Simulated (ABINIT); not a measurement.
The system is HfS2.

```
Hf S
1.0
     3.63966    0.00000    0.00000
    -1.81983    3.15204    0.00000
     0.00000    0.00000    6.05556
Hf S
1 2
Cartesian
  0.0000 0.0000 0.0000
  0.0000 2.1014 1.4294
  1.8198 1.0507 4.6262
```

The cell is a database's computed one.

Base run:

```yaml
Program: ABINIT 10.8.3 (patched build)
Functional: PBE
Potentials_or_basis: JTH PAW PBE v2.0
Cutoff: 544 eV
k_mesh: 10 × 10 × 6
Occupations: fermi-dirac, width 0.05 eV
Spin: no spin polarisation
```

Its results: band gap on the k mesh 1.20 eV, indirect (least direct gap 1.98 eV); pressure 1.5 GPa; largest force 0.165 eV/Å.

Problem. The run is repeated on the same cell with these changes: k mesh from 10 × 10 × 6 to 3 × 3 × 2. What comes out?

Solution. Band gap on the k mesh 1.37 eV, indirect (least direct gap 2.01 eV); pressure 2.3 GPa; largest force 0.032 eV/Å.

Caveats: some runs use coarse meshes; spin-orbit coupling is left out, which moves the levels of the heavy elements; this functional lacks dispersion, which binds the layers, so the pressure and a relaxed spacing across them are unreliable; an odd mesh through Γ misses points on the zone boundary, where band edges often lie (some runs).

Timing: of two timed runs behind this (PBE single point; inputs of 3 atoms), the shorter needed 9.5 s of wall time and the longer 84 s, on one thread of Arm Neoverse V1 or Arm Neoverse V2. Launch command: `abinit run.abi > log 2>&1`. The hosts were shared with other jobs, which can slow a run.
